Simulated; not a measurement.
LiMg: what symmetry allows forces and stress to be

```
Li Mg
1.0
     3.13622    0.00000    0.00000
    -1.56811    2.71605    0.00000
     0.00000    0.00000   10.11723
Li Mg
2 2
Direct
  0.66667 0.33333 0.63328
  0.33333 0.66667 0.37561
  0.33333 0.66667 0.87078
  0.66667 0.33333 0.12922
```

These are results of an electronic-structure code, DFT PBEsol, scalar-relativistic, plane waves, PAW, not measurements.

Plane waves to 420 eV, a k mesh through Γ of 15×15×4 on the computed 4-atom cell and Gaussian smearing (0.10 eV); no spin polarisation.

This distorted cell has space group P3m1, with 6 operations.

**Question.** Without a calculation: in which directions can each atom feel a force?

**Answer.** A force must be left unchanged by every operation that keeps its atom in place, so it lies in the space that those operations leave fixed. Atoms that the group maps onto each other feel forces of one size.
```
atom site symmetry operations at the site equivalent to atom allowed force (Cartesian)
 Li1            3m.                       6                   1   along (0.00, 0.00, 1.00)
 Li2            3m.                       6                   2   along (0.00, 0.00, 1.00)
 Mg3            3m.                       6                   3   along (0.00, 0.00, 1.00)
 Mg4            3m.                       6                   4   along (0.00, 0.00, 1.00)
```

That leaves 4 independent force components of 12, tied by 1 condition that the forces sum to zero, so 3 remain. A relaxation in this cell that keeps the symmetry moves the atoms in these directions alone.

**Question.** And the stress tensor?

**Answer.** It must be invariant under the point group, which leaves 2 independent components: yz, xz, xy vanish; xx = yy.

**Question.** Do the computed values obey this?

**Answer.** Yes. Forces (eV/Å):
```
Li1  0.000  0.000 -0.182
Li2  0.000  0.000  0.086
Mg3  0.000  0.000  0.055
Mg4  0.000  0.000  0.041
```

Stress (GPa, compression positive, xx yy zz yz xz xy): -0.45 -0.45 0.46 0.00 0.00 0.00. The program imposes the same operations on density, forces and stress, so this confirms the analysis and is no independent test of the calculation.

Time and hardware: the PBEsol single point behind this (4 atoms in its input) took 5.2 s of wall time on one thread (processor not recorded). Command: `dft run input.yaml --threads 1 --pin off --max-ram 1331MiB --backend cpu --events-out ev --progress --plain --runs-dir out`. The program was a development build.
